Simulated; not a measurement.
# SiO2: the cost of one run

Method: DFT PBEsol, scalar-relativistic, plane waves, PAW.

**1. Starting point**

Symmetry: I-42d, No. 122, tetragonal system. The conventional cell has a = 4.980 Å, b = 4.980 Å, c = 7.337 Å, α = 90.00°, β = 90.00°, γ = 90.00°. Si (site symmetry -4) has 4 O at 1.62 Å as nearest neighbours. Around O (site symmetry 2) lie 2 Si at 1.62 Å.

Structure file:

```
CELL_PARAMETERS angstrom
-2.49000 2.49000 3.66863
2.49000 -2.49000 3.66863
2.49000 2.49000 -3.66863
ATOMIC_POSITIONS crystal
Si 0.00000 0.00000 0.00000
Si 0.75000 0.25000 0.50000
O 0.97165 0.62500 0.84665
O 0.37500 0.22165 0.34665
O 0.77835 0.12500 0.15335
O 0.87500 0.02835 0.65335
```

This cell was relaxed beforehand with the same method: volume 15.16 Å³/atom, gap on the mesh 5.82 eV.

**2. The reference cell**

The reference gives a free energy of -3493.2470 eV, pressure 0.02 GPa, largest force 0.000 eV/Å and gap on the mesh 5.82 eV. It was computed beforehand with the settings of the runs below.

**3. Breaking the symmetry**

All atoms moved at random, sigma 0.1 Å a component. Displacements in the unstrained cell, with the mean shift removed:

```
atom  ux (Å)  uy (Å)  uz (Å)
 Si1  -0.075  -0.018  -0.207
 Si2   0.061  -0.074  -0.084
  O3  -0.038  -0.027   0.158
  O4   0.011   0.183  -0.044
  O5  -0.053  -0.022   0.254
  O6   0.093  -0.042  -0.076
```

**4. Single point of the disturbed structure**

The input, input.yaml:

```yaml
crystal:
  lattice:
    - [-2.4899962735, 2.4899962735, 3.6686295534]
    - [2.4899962735, -2.4899962735, 3.6686295534]
    - [2.4899962735, 2.4899962735, -3.6686295534]
  atoms:
    - { symbol: Si, position: [-0.0317588456, -0.0432076687, -0.0185796277] }
    - { symbol: Si, position: [0.7237318321, 0.2507710831, 0.4974685564] }
    - { symbol: O, position: [0.9876676791, 0.6389407412, 0.8336012499] }
    - { symbol: O, position: [0.4056366783, 0.2177583047, 0.3854975588] }
    - { symbol: O, position: [0.8084565251, 0.1489908967, 0.1382891797] }
    - { symbol: O, position: [0.856266131, 0.0367466429, 0.6637230828] }
basis:
  ecutwfc: 420
kpoints:
  mp_grid: { grid: [6, 6, 6] }
hamiltonian:
  xc: pbesol
scf:
  occupations: { method: gaussian, width: 0.05 }
output:
  forces: true
  stress: true
  eigenvalues: true
```

The run is started by

```console
$ dft run input.yaml --threads 1 --pin off --max-ram 2560MiB --backend cpu --events-out ev --progress --plain --runs-dir out
```

**Question.** How long does this run take on 1 thread of Arm Neoverse V1, shared host, and how much memory does it need?

About 22 s, with a peak of 0.43 GiB.
